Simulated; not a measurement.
# Tl₂TeBr₆: ⁸¹Br nuclear quadrupole resonance

Cell: an entry of the Crystallography Open Database (COD), ions relaxed with PBE at fixed cell.

Space group P4/mnc (No. 128); a = 7.4680, c = 10.6820 Å.

| site | Wyckoff | site symmetry | x | y | z |
| --- | --- | --- | --- | --- | --- |
| Tl | 4d | 2.22 | 0.0000 | 0.5000 | 0.2500 |
| Te | 2a | 4/m.. | 0.0000 | 0.0000 | 0.0000 |
| Br7 | 4e | 4.. | 0.0000 | 0.0000 | 0.2543 |
| Br11 | 8h | m.. | 0.2052 | 0.3013 | 0.0000 |

One atom of each set is listed.

Method: Kohn–Sham DFT, PBE, plane waves and PAW, scalar-relativistic, 420 eV cutoff, Γ-centred 4×4×3 k-points, Fermi–Dirac smearing 0.02 eV.

⁸¹Br: I = 3/2, Q = 257.9 mb (year-2017 value). Static lattice, zero field.

Question: Predict the zero-field ⁸¹Br lines of each site.

Answer: For I = 3/2 there is one line, ν = (|C_Q|/2)(1 + η²/3)^½.

| site | atoms | V_zz (10²¹ V/m²) | C_Q (MHz) | η | line frequencies (MHz) |
| --- | --- | --- | --- | --- | --- |
| Br7 | 4 | 34.3 | 214 | 0.00 | 106.9 |
| Br11 | 8 | 34.4 | 215 | 0.07 | 107.5 |

Question: And for Br-79 (I = 3/2, Q = 308.7 mb) on Br11?

Answer: C_Q scales with Q to 257 MHz, with lines at 128.7 MHz.

An axis of threefold or higher order runs through Br7, so V_zz lies along it and η is zero. At Br11 V_zz points along its bond to Te (within 1°).

Without spin–orbit coupling the gradients at and beside Te can be off by some per cent, at some sites by more.

Timing: the run behind this (18 atoms in its input) took 2.3 min of wall time on one thread of Intel Xeon Platinum 8488C (Sapphire Rapids). The command was `dft run input.yaml --threads 1 --pin off --max-ram 3072MiB --backend cpu --events-out ev --progress --plain --runs-dir out`. The host was shared, and the program was a development build.
